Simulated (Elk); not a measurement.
## Moving the functional in CsPbCl3

```cif
data_structure
_symmetry_space_group_name_H-M 'Pm-3m'
_symmetry_Int_Tables_number 221
_cell_length_a 5.6050
_cell_length_b 5.6050
_cell_length_c 5.6050
_cell_angle_alpha 90.000
_cell_angle_beta 90.000
_cell_angle_gamma 90.000
_cell_volume 176.09
loop_
_atom_site_label
_atom_site_type_symbol
_atom_site_symmetry_multiplicity
_atom_site_Wyckoff_symbol
_atom_site_fract_x
_atom_site_fract_y
_atom_site_fract_z
_atom_site_occupancy
Pb1 Pb 1 b 0.50000 0.50000 0.50000 1
Cs1 Cs 1 a 0.00000 0.00000 0.00000 1
Cl1 Cl 3 c 0.50000 0.00000 0.50000 1
```

The cell comes from a database or a generator and needn't be the form met in nature.

Kept alike: task band structure; k mesh 5 × 5 × 5; occupations fermi-dirac, width 0.05 eV; no spin polarisation. Program: Elk, all-electron APW+lo. The mesh is that of the run's cell of 5 atoms. No spin-orbit coupling.

| functional | band gap (eV) |
| --- | --- |
| LDA | 1.759 |
| PBE | 1.952 |
| PBEsol | 1.821 |
| TB-mBJ | 2.892 |

Spin-orbit coupling, left out here, moves the band edges of heavy atoms and can close or invert small gaps. Gaps are the smaller of the mesh's and the band path's.

**Question.** What does the functional change here?

**Answer.** The band gap runs from 1.759 (LDA) to 2.892 eV (TB-mBJ). From PBE: LDA -0.193; PBEsol -0.131; TB-mBJ +0.940.

Wall-clock times with 5 atoms in the input: LDA band structure, 82 s; PBEsol band structure, 2 min; PBE band structure, 2 min; TB-mBJ band structure, 5.7 min. They ran on 8 threads of Intel Xeon at 2.5 GHz (Skylake/Cascade Lake). Launch command: `OMP_NUM_THREADS=8 elk`. This isn't a like-for-like benchmark. The hosts were shared with other jobs, which can slow a run.
